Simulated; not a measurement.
Input of a run:

File input.yaml:

```yaml
crystal:
  lattice:
    - [2.34464976, -1.71339982, 0.0]
    - [2.34464976, 1.71339982, 0.0]
    - [-0.86054991, 0.0, 5.05943948]
  atoms:
    - { symbol: Cu, position: [0.0032, 0.4968, 0.0] }
    - { symbol: Cu, position: [0.4968, 0.0032, 0.5] }
    - { symbol: O, position: [0.5714, 0.4056, 0.2537] }
    - { symbol: O, position: [0.4056, 0.5714, 0.7537] }
hamiltonian:
  xc: lda
  pseudopotentials: { kind: paw }
  hubbard: { sites: [{ species: Cu, l: d, u_eff: 4.5 }] }
kpoints:
  mp_grid: { grid: [10, 10, 5] }
  band_path:
    path:
      - [[0.0, 0.0, 0.0], [-0.5, -0.5, 0.0], [-0.5249461988, -0.5249461988, 0.3256423996], [-0.5, -0.5, 0.5], [-0.6336779992, -0.3663220008, 0.5]]
      - [[-0.3663220008, 0.3663220008, 0.5], [0.0, 0.0, 0.5], [-0.4750538012, -0.4750538012, 0.6743576004]]
      - [[-0.5, -0.5, 0.0], [-0.612631459, -0.387368541, 0.0]]
      - [[-0.387368541, 0.387368541, 0.0], [0.0, 0.0, 0.0], [-0.5, 0.0, 0.0]]
      - [[-0.5, 0.0, 0.5], [0.0, 0.0, 0.0]]
    npoints: 14
scf:
  occupations: { method: fermi_dirac, width: 0.05 }
  n_extra_bands: 10
output:
  forces: true
  stress: true
  eigenvalues: true
  fatbands: true
```

Potentials or basis: built-in PAW.

Command:

```console
$ dft run input.yaml --threads 2 --pin off --max-ram 5632MiB --backend cpu --events-out ev --progress --plain --runs-dir out
```

Question: Estimate the band gap on the k mesh.

Answer: None (metal or under the smearing width).

Question: What does it give for the pressure?

Answer: -7.4 GPa.

Question: Predict the largest force.

Answer: 0.773 eV/Å.

Stress tensor (GPa, compression positive):
```
-7.80  0.00 -0.66
 0.00 -4.69  0.00
-0.66  0.00 -9.60
```

Caveat: the pressure holds a Pulay correction of +0.9 GPa for the finite cutoff; the run has no spin polarisation; U without spin polarisation on a metal has little footing; the PAW data sets come from PBE, with cores solved anew for the run's functional, which leaves a small shift of forces and pressure.

The LDA+U band structure behind this (4 atoms in its input) needed 22 s of wall time on 2 threads of Arm Neoverse V1, with a peak memory of 0.48 GiB. The host was shared with other jobs. The program was a development build.
